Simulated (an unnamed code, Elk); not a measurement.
**BaTiO₃ by two all-electron programs**

```yaml
crystal:
  lattice:
    - [4.00730, 0.00000, 0.00000]
    - [0.00000, 4.00730, 0.00000]
    - [0.00000, 0.00000, 4.00730]
  atoms:
    - { symbol: Ba, position: [0.50000, 0.50000, 0.50000] }
    - { symbol: Ti, position: [0.00000, 0.00000, 0.00000] }
    - { symbol: O, position: [0.50000, 0.00000, 0.00000] }
    - { symbol: O, position: [0.00000, 0.50000, 0.00000] }
    - { symbol: O, position: [0.00000, 0.00000, 0.50000] }
```

Atom numbers follow the list: Ba1, Ti2, O3, O4, O5.

The cell is COD entry 1507757, as deposited and not checked against the literature; nothing was relaxed.

Spin–orbit coupling is left out, though it moves levels of the heavy atoms by tenths of an eV or more.

Levels of theory: DFT, PBE, all-electron LAPW, scalar-relativistic (unnamed code); DFT, PBE, all-electron APW+lo, Dirac cores, scalar-relativistic bands (Elk 11.2.3 with local patches).

For LAPW: a Γ-centred 8×8×8 k mesh, Fermi–Dirac smearing of 0.05 eV, basis error target 1 meV/atom, no spin polarisation. Elk uses a Γ-centred 6×6×6 k mesh, Fermi–Dirac smearing of 0.0272 eV, R·Kmax = 8 on the mean sphere radius, lmax = 10; local orbitals for empty d or f shells were added to the species files.

Levels are in eV from the valence-band top of each run, named by the unnamed code's filling and matched by band index.

| quantity | unnamed code | Elk | difference |
| --- | --- | --- | --- |
| band gap (eV) | 1.797 | 1.790 | -0.007 |
| lowest empty level at R (0.500, 0.500, 0.500) | 4.185 | 4.182 | -0.003 |
| third level below zero at X (0.000, 0.500, 0.000) | -1.805 | -1.809 | -0.004 |
| highest filled level at X (0.000, 0.500, 0.000) | -0.675 | -0.686 | -0.011 |
| lowest empty level at X (0.000, 0.500, 0.000) | 1.924 | 1.917 | -0.007 |
| third empty level at X (0.000, 0.500, 0.000) | 3.510 | 3.504 | -0.006 |
| third level below zero at M (0.500, 0.500, 0.000) | -0.836 | -0.836 | 0.000 |
| highest filled level at M (0.500, 0.500, 0.000) | -0.049 | -0.050 | -0.001 |
| lowest empty level at M (0.500, 0.500, 0.000) | 3.529 | 3.524 | -0.005 |
| third empty level at M (0.500, 0.500, 0.000) | 3.949 | 3.945 | -0.004 |
| Vzz at O3 (10²¹ V/m²; the unnamed code by crystal-made datasets) | 2.511 | 2.687 | +0.176 |

(1) How closely do the listed levels (all under 8 eV) agree, and where least?

## Answers

(1) On average within 5 meV; the largest difference is 11 meV, for the highest filled level at X (0.000, 0.500, 0.000). Mesh, smearing or basis can differ between the runs, so the differences give a measure of numerical error and don't rank the programs.

Wall time of the runs with 5 atoms in the input: unnamed code (2 runs), 27 to 77 s each. They ran on 2 threads of Arm Neoverse V1. The hosts were shared, so the times are rough. The unnamed code was a development build.
